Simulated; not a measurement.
## Elastic constants of AlCu3: input and output

Theory: DFT PBE, scalar-relativistic, plane waves, PAW.

Launched with:
```bash
dft run input.yaml --threads 1 --pin off --max-ram 3072MiB --backend cpu --events-out ev --progress --plain --runs-dir out
```

Input (bare energies are in eV):
```yaml
crystal:
  lattice:
    - [0.0, 2.9278066174, 2.9278066174]
    - [2.9278066174, 0.0, 2.9278066174]
    - [2.9278066174, 2.9278066174, 0.0]
  atoms:
    - { symbol: Al, position: [0.0, 0.0, 0.0] }
    - { symbol: Cu, position: [0.5, 0.5, 0.5] }
    - { symbol: Cu, position: [0.25, 0.25, 0.25] }
    - { symbol: Cu, position: [0.75, 0.75, 0.75] }
basis:
  ecutwfc: 420
kpoints:
  mp_grid: { grid: [12, 12, 12] }
hamiltonian:
  xc: pbe
scf:
  occupations: { method: fermi_dirac, width: 0.15 }
output:
  forces: true
  stress: true
  eigenvalues: true
elastic:
  mode: clamped_ion
  amplitude: 0.005
  stencil: two_point
```

From the output:
```
--- Elastic constants: 2 strain directions × 2 members + reference (group order 48) ---
  dense FFT box of the reference and of every strained cell: 30×30×30
  strains applied: 11, 23; error gains: componentwise 1.00 (the most a stress slope's error grows in a printed constant), spectral 1.73 (1 for all six strains in a standard setting)
  C = ∂σ_k/∂η_j (tension-positive GPa; Voigt order 11 22 33 23 13 12):
       135.440    130.546    130.546      0.000     -0.000     -0.000
       130.546    135.440    130.546     -0.000      0.000     -0.000
       130.546    130.546    135.440     -0.000     -0.000      0.000
         0.000     -0.000     -0.000    103.808     -0.000     -0.000
         0.000     -0.000      0.000      0.000    103.808      0.000
        -0.000      0.000     -0.000     -0.000     -0.000    103.808
  reference stress σ⁰ (GPa):      0.000      0.000      0.000     -0.000      0.000     -0.000
  C* (energy form; C + prestress term) asymmetry max|C*_kj − C*_jk| = 2.842e-14 GPa — a small one proves nothing (zero by symmetry where the batch's group is 432, −43m or m−3m); a large one is finite-difference/SCF noise where every solve ...
  moduli (Voigt/Reuss/Hill, GPa): K = 132.18/132.18/132.18   G = 63.26/5.91/34.59   E = 95.44   ν = 0.380
  mechanically stable: yes (min eigenvalue of sym C = 4.89 GPa)
  strain η (Voigt 11):  stress-route row diagonal C_11 = 135.44 GPa, energy-path curvature d²(F+E_count+ΔE)/dδ²/Ω₀ = 135.53 GPa
         δ    σ_11 (GPa) F (eV) n_scf n_hpsi n_pw
    -5.000e-3      -0.6921      -20413.7413873      12  145210    994
     5.000e-3       0.6623      -20413.7414069       9  108352   1002
  strain η (Voigt 23):  stress-route row diagonal C_44 = 103.81 GPa, energy-path curvature d²(F+E_count+ΔE)/dδ²/Ω₀ = 103.98 GPa
         δ    σ_23 (GPa) F (eV) n_scf n_hpsi n_pw
    -5.000e-3      -0.5190      -20413.7415162      10  213084   1002
     5.000e-3       0.5190      -20413.7415162      10  182630   1002
```

The run took 35 s on 1 thread of AMD EPYC 9R45 (Zen 5), on a shared host, peak memory 0.74 GiB.

In a metal, frequencies and elastic constants depend on the k mesh and the smearing, soft modes and shear constants most.

The least eigenvalue is 4.9 GPa; in a metal on this mesh the verdict on stability isn't firm within about 20 GPa or a tenth of the bulk modulus.

Clamped-ion constants are upper bounds: once the atoms relax, a strain can turn out softer or unstable.